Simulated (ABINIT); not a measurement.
# ZrS (Fm-3m) in ABINIT: notebook

One crystal, ZrS, is run at these levels: PBEsol, LDA; tasks: single point, equation of state.

All numbers are computed with ABINIT 10.8.3 (patched build); they aren't measurements. Logs are shortened: lines on timing, memory, paths and dates and some standing lists are left out, and cuts for length are marked. The log counts tension as positive stress, the text compression.

**1. The structure**

Symmetry: Fm-3m, No. 225, cubic system. Conventional cell: a = 5.250 Å, b = 5.250 Å, c = 5.250 Å, α = 90.00°, β = 90.00°, γ = 90.00°. Around Zr (site symmetry m-3m) lie 6 S at 2.62 Å. S (site symmetry m-3m) has 6 Zr at 2.62 Å as nearest neighbours.

**2. Single point, PBEsol, 18.09 Å³/atom (shear strain of 0 %)**

The input, run.abi:

```
# Pseudopotentials
pp_dirpath "./"
pseudos "Zr.GGA_PBE-JTH.xml, S.GGA_PBE-JTH.xml"

# Structure
acell 3*1.0 Angstrom
rprim
     0.0000000000     2.6250000000     2.6250000000
     2.6250000000     0.0000000000     2.6250000000
     2.6250000000     2.6250000000     0.0000000000
ntypat 2
znucl 40 16
natom 2
typat 1 2
xcart
     0.0000000000     0.0000000000     0.0000000000
     4.9605310771     4.9605310771     4.9605310771

# Plane-wave basis
ecut 20.0
pawecutdg 40.0
pawxcdev 0

# k points
kptopt 1
ngkpt 9 9 9
nshiftk 1
shiftk 0.0 0.0 0.0

# Exchange and correlation
ixc -116133

# Bands and occupations
nband 13
occopt 3
tsmear 0.05 eV

# SCF cycle
nstep 100
tolvrs 1.0e-9

# Output
iomode 3
prtwf 0
prtden 0
prteig 0
prtebands 0
enunit 2
```

Potentials or basis: JTH PAW PBE v2.0.

On the command line:

```console
$ abinit run.abi > log 2>&1
```

run.abo:

```text
.Version 10.8.3 of ABINIT
 Symmetries : space group Fm -3 m (#225); Bravais cF (face-center cubic)
================================================================================
 Values of the parameters that define the memory need of the present run
     intxc =       0    ionmov =       0      iscf =      17    lmnmax =      18
     lnmax =       6     mgfft =      30  mpssoang =       3    mqgrid =    3001
     natom =       2  nloc_mem =       2    nspden =       1   nspinor =       1
    nsppol =       1      nsym =      48    n1xccc =       1    ntypat =       2
    occopt =       3   xclevel =       2
       mpw =        1053          nfft =       27000          nkpt =          35
 PAW method is used; the additional fine FFT grid is defined by:
   mgfftf=        40    nfftf =     64000
================================================================================
================================================================================

--------------------------------------------------------------------------------
------------- Echo of variables that govern the present computation ------------
--------------------------------------------------------------------------------
 -outvars: echo values of preprocessed input variables --------
            acell      1.8897261259E+00  1.8897261259E+00  1.8897261259E+00 Bohr
              amu      9.12240000E+01  3.20660000E+01
             ecut      2.00000000E+01 Hartree
           enunit           2
              ixc     -116133
         kptrlatt        9    0    0      0    9    0      0    0    9
          kptrlen      6.31372530E+01
            natom           2
            nband          13
            ngfft          30      30      30
          ngfftdg          40      40      40
             nkpt          35
            nstep         100
             nsym          48
           ntypat           2
           occopt           3
        pawecutdg      4.00000000E+01 Hartree
         pawxcdev           0
           prtden           0
        prtebands           0
           prteig           0
            prtwf           0
            rprim      0.0000000000E+00  2.6250000000E+00  2.6250000000E+00
                       2.6250000000E+00  0.0000000000E+00  2.6250000000E+00
                       2.6250000000E+00  2.6250000000E+00  0.0000000000E+00
          spgroup         225
           tolvrs      1.00000000E-09
           tsmear      1.83746611E-03 Hartree
            typat      1  2
           useylm           1
           xangst      0.0000000000E+00  0.0000000000E+00  0.0000000000E+00
                       2.6250000000E+00  2.6250000000E+00  2.6250000000E+00
            xcart      0.0000000000E+00  0.0000000000E+00  0.0000000000E+00
                       4.9605310805E+00  4.9605310805E+00  4.9605310805E+00
             xred      0.0000000000E+00  0.0000000000E+00  0.0000000000E+00
                       5.0000000000E-01  5.0000000000E-01  5.0000000000E-01
[... 130 lines left out ...]
 cartesian forces (hartree/bohr) at end:
    1     -0.00000000000000    -0.00000000000000    -0.00000000000000
    2     -0.00000000000000    -0.00000000000000    -0.00000000000000
 frms,max,avg= 0.0000000E+00 0.0000000E+00   0.000E+00  0.000E+00  0.000E+00 h/b

 cartesian forces (eV/Angstrom) at end:
    1     -0.00000000000000    -0.00000000000000    -0.00000000000000
    2     -0.00000000000000    -0.00000000000000    -0.00000000000000
 frms,max,avg= 0.0000000E+00 0.0000000E+00   0.000E+00  0.000E+00  0.000E+00 e/A
 length scales=  1.889726125908  1.889726125908  1.889726125908 bohr
              =  1.000000000000  1.000000000000  1.000000000000 angstroms
 Fermi (or HOMO) energy (hartree) =   0.45143   Average Vxc (hartree)=  -0.42704
 Eigenvalues (hartree) for nkpt=  35  k points:
 kpt#   1, nband= 13, wtk=  0.00137, kpt=  0.0000  0.0000  0.0000 (reduced coord)
  -1.38051   -0.57158   -0.57158   -0.57158   -0.12793    0.32479    0.32479    0.32479
   0.40353    0.40353    0.40353    0.42824    0.42824
      occupation numbers for kpt#   1
   2.00000    2.00000    2.00000    2.00000    2.00000    2.00000    2.00000    2.00000
   2.00000    2.00000    2.00000    1.99999    1.99999
 prteigrs : prtvol=0 or 1, do not print more k-points.

 Fermi (or HOMO) energy (eV) =  12.28406   Average Vxc (eV)= -11.62033
 Eigenvalues (   eV  ) for nkpt=  35  k points:
 kpt#   1, nband= 13, wtk=  0.00137, kpt=  0.0000  0.0000  0.0000 (reduced coord)
 -37.56565  -15.55361  -15.55361  -15.55361   -3.48104    8.83794    8.83794    8.83794
  10.98054   10.98054   10.98054   11.65309   11.65309
 prteigrs : prtvol=0 or 1, do not print more k-points.

--- !EnergyTerms
iteration_state     : {dtset: 1, }
comment             : Components of total free energy in Hartree
kinetic             :  1.66661389661219E+01
hartree             :  8.47669843335200E+00
xc                  : -1.04094877076471E+01
Ewald energy        : -4.95005823377455E+01
psp_core            :  1.38869258154317E+00
local_psp           : -3.75146534813456E+01
PAW spherical_terms :  1.29749242523267E+01
internal            : -5.79182692933945E+01
'-kT*entropy'       : -4.37635715476928E-04
total_energy        : -5.79187069291100E+01
total_energy_eV     : -1.57604830511579E+03
...

--- !EnergyTermsDC
iteration_state     : {dtset: 1, }
comment             : '"Double-counting" decomposition of free energy'
band_energy         : -4.13659953811376E+00
Ewald energy        : -4.95005823377455E+01
psp_core            :  1.38869258154317E+00
xc_dc               : -7.40254890286482E+00
PAW spherical_terms :  1.73276265645377E+00
internal            : -5.79182755407271E+01
'-kT*entropy'       : -4.37635715476928E-04
total_energy_dc     : -5.79187131764426E+01
total_energy_dc_eV  : -1.57604847511437E+03
...

--- !EnergyTermsWithPAWCore
iteration_state     : {dtset: 1, }
comment             : 'Components of total free energy, including PAW core contributions'
Total energy        : -3.99545215425311E+03
Total energy DC     : -3.99545216050044E+03
Total energy (eV)   : -1.08721791796718E+05
Total energy DC (eV): -1.08721791966717E+05
...

 Cartesian components of stress tensor (hartree/bohr^3)
  sigma(1 1)=  2.26395288E-04  sigma(3 2)=  0.00000000E+00
  sigma(2 2)=  2.26395288E-04  sigma(3 1)=  0.00000000E+00
  sigma(3 3)=  2.26395288E-04  sigma(2 1)=  0.00000000E+00

-Cartesian components of stress tensor (GPa)         [Pressure= -6.6608E+00 GPa]
- sigma(1 1)=  6.66077934E+00  sigma(3 2)=  0.00000000E+00
- sigma(2 2)=  6.66077934E+00  sigma(3 1)=  0.00000000E+00
- sigma(3 3)=  6.66077934E+00  sigma(2 1)=  0.00000000E+00

== END DATASET(S) ==============================================================
================================================================================

 -outvars: echo values of variables after computation  --------
            acell      1.8897261259E+00  1.8897261259E+00  1.8897261259E+00 Bohr
           etotal     -5.7918713176E+01
            fcart     -0.0000000000E+00 -0.0000000000E+00 -0.0000000000E+00
                      -0.0000000000E+00 -0.0000000000E+00 -0.0000000000E+00
            rprim      0.0000000000E+00  2.6250000000E+00  2.6250000000E+00
                       2.6250000000E+00  0.0000000000E+00  2.6250000000E+00
                       2.6250000000E+00  2.6250000000E+00  0.0000000000E+00
           strten      2.2639528801E-04  2.2639528801E-04  2.2639528801E-04
                       0.0000000000E+00  0.0000000000E+00  0.0000000000E+00
           xangst      0.0000000000E+00  0.0000000000E+00  0.0000000000E+00
                       2.6250000000E+00  2.6250000000E+00  2.6250000000E+00
             xred      0.0000000000E+00  0.0000000000E+00  0.0000000000E+00
                       5.0000000000E-01  5.0000000000E-01  5.0000000000E-01
 Calculation completed.
```

Run time: 27 s. Hardware: 1 thread of AMD EPYC 7R43 (Zen 3), shared host; peak memory 0.11 GiB.

Results:

- Free energy: -1576.0485 eV
- Pressure: -6.7 GPa
- Band gap on the k mesh: none (metal or under the smearing width)
- Valence electrons inside the program's atomic spheres: Zr 9.05; S 3.66

Caveat: the PAW data sets were made with another functional, which shifts forces and pressure a little.

**3. Single point, PBEsol, 18.09 Å³/atom (shear strain of -2 %)**

Edit run.abi of step 2 so:

```diff
@@ -7,5 +7,5 @@
 rprim
-     0.0000000000     2.6250000000     2.6250000000
-     2.6250000000     0.0000000000     2.6250000000
-     2.6250000000     2.6250000000     0.0000000000
+    -0.0262500000     2.6250000000     2.6250000000
+     2.6250000000    -0.0262500000     2.6250000000
+     2.5987500000     2.5987500000     0.0000000000
 ntypat 2
@@ -16,3 +16,6 @@
      0.0000000000     0.0000000000     0.0000000000
-     4.9605310771     4.9605310771     4.9605310771
+     4.9109257664     4.9109257664     4.9605310771
+chkprim 0
+chksymtnons 0
+tolsym 1.0e-6
```

Potentials or basis: JTH PAW PBE v2.0.

On the command line:

```console
$ abinit run.abi > log 2>&1
```

Wall time 69 s (1 thread of AMD EPYC 7R43 (Zen 3), shared host); peak memory 0.16 GiB.

It converged, with:

- Free energy: -1576.0477 eV
- Pressure: -6.6 GPa
- Band gap on the k mesh: none (metal or under the smearing width)
- Valence electrons inside the program's atomic spheres: Zr 9.06; S 3.66

Caveat: the PAW data sets were made with another functional, which shifts forces and pressure a little.

**4. Equation of state, LDA**

The input, run.abi:

```
# Datasets: one volume each
ndtset 7
getwfk -1
scalecart1 3*0.9795861087
scalecart2 3*0.9864848297
scalecart3 3*0.9932883884
scalecart4 3*1.0000000000
scalecart5 3*1.0066227096
scalecart6 3*1.0131594038
scalecart7 3*1.0196128224

# Pseudopotentials
pp_dirpath "./"
pseudos "Zr.GGA_PBE-JTH.xml, S.GGA_PBE-JTH.xml"

# Structure
acell 3*1.0 Angstrom
rprim
     0.0000000000     2.6250000000     2.6250000000
     2.6250000000     0.0000000000     2.6250000000
     2.6250000000     2.6250000000     0.0000000000
ntypat 2
znucl 40 16
natom 2
typat 1 2
xred
     0.0000000000     0.0000000000     0.0000000000
     0.5000000000     0.5000000000     0.5000000000

# Plane-wave basis
ecut 24.0
pawecutdg 46.0

# k points
kptopt 1
ngkpt 9 9 9
nshiftk 1
shiftk 0.0 0.0 0.0

# Exchange and correlation
ixc 7

# Bands and occupations
nband 13
occopt 3
tsmear 0.05 eV

# SCF cycle
nstep 100
tolvrs 1.0e-9

# Output
iomode 3
prtwf 1
prtden 0
prteig 0
prtebands 0
enunit 2
```

On the command line:

```console
$ abinit run.abi > log 2>&1
```

Run time: 92 s. Hardware: 1 thread of Arm Neoverse V2, shared host; peak memory 0.14 GiB.

Results (log left out):

```yaml
Equilibrium_volume: "16.93 Å³/atom (rough: see the caveat)"
Bulk_modulus: 157 GPa (rough)
```

Energy against volume, from the lowest point:
```tsv
volume (Å³/atom)	energy (meV/atom)
17.003	0.00
17.364	5.00
17.726	16.55
18.088	33.96
18.450	56.57
18.811	83.79
19.173	115.12
```

Caveat: pressures at fixed basis lie under the slope of the energies; the minimum lies near or beyond the end of the volumes run; the PAW data sets were made with another functional, which shifts forces and pressure a little.
